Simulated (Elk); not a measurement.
Runs of Elk 11.2.3 (patched build) on LiF (Griceite). It takes space group Fm-3m (No. 225, cubic). Conventional cell: a = 4.028 Å, b = 4.028 Å, c = 4.028 Å, α = 90.00°, β = 90.00°, γ = 90.00°. F (site symmetry m-3m) is surrounded by 6 Li at 2.01 Å. Li (site symmetry m-3m) is surrounded by 6 F at 2.01 Å. 

| task | level | potentials or basis | k mesh | tasks | muffin-tin radii | gmaxvr | lmaxapw | epspot | rgkmax | gap on the mesh (eV) | V0 of scaled cells (Å³/atom) | B0 (GPa) |
| --- | --- | --- | --- | --- | --- | --- | --- | --- | --- | --- | --- | --- |
| single point | PBE | APW+lo | 11 × 11 × 11 | [0] | F 1.87, Li 1.68 bohr | 14 | 9 | 1e-06 | 8 | 9.07 | - | - |
| equation of state | BP86+D4 | APW+lo converged | 9 × 9 × 9 | - | F 1.87, Li 1.68 bohr | 20 | 10 | 1e-06 | 10 | - | 8.21 | 69 |
| single point | PBE | APW+lo converged | 11 × 11 × 11 | [0, 33, 43, 53] | F 1.87, Li 1.68 bohr | 20 | 10 | 1e-06 | 10 | 9.07 | - | - |
| equation of state | PBE | APW+lo converged | 11 × 11 × 11 | - | Li 1.68, F 1.87 bohr | 20 | 10 | 1e-06 | 10 | - | 8.41 | 67 |
| equation of state | BP86 | APW+lo converged | 9 × 9 × 9 | - | F 1.87, Li 1.68 bohr | 20 | 10 | 1e-06 | 10 | - | 8.42 | 66 |
| band structure | LDA | APW+lo | 11 × 11 × 11 | [0, 21] | F 1.91, Li 1.72 bohr | 14 | 9 | 1e-06 | 8 | (b) | - | - |
| band structure | TB-mBJ | APW+lo | 11 × 11 × 11 | [0, 21] | F 1.91, Li 1.72 bohr | 14 | 9 | - | 8 | (a) | - | - |
| band structure | PBE | APW+lo | 11 × 11 × 11 | [0, 21, 33, 43, 53] | Li 1.72, F 1.91 bohr | 14 | 9 | 1e-06 | 8 | 9.07 | - | - |
| equation of state | PBE | APW+lo converged | 11 × 11 × 11 | - | F 1.87, Li 1.68 bohr | 20 | 10 | 1e-06 | 10 | - | 8.41 | 67 |

Alike in all rows: no spin polarisation; cell as given; smearing fermi-dirac 0.05 eV.

Q: Estimate the missing entries.

A: (a) 12.69; (b) 8.82.

Caveats: an odd mesh through Γ misses points on the zone boundary, where band edges often lie (some runs); this is a model potential without an energy functional, so only levels have meaning (some runs).

Not every run made on this cell is shown here.

Wall time of the runs with 2 atoms in the input: LDA band structure, 4.8 s; PBE band structure, 6.9 s; PBE single point (3 runs), 3.6 s to 1.8 min each; TB-mBJ band structure, 37 s; BP86+D4 equation of state, 2.4 min; PBE equation of state, 2.8 min. They ran on 4 threads of various AMD EPYC, Arm Neoverse and Intel Xeon processors. Launch command of the longest: `OMP_NUM_THREADS=4 elk`. The times give a sense of scale, and aren't a controlled comparison. The hosts were shared with other jobs.
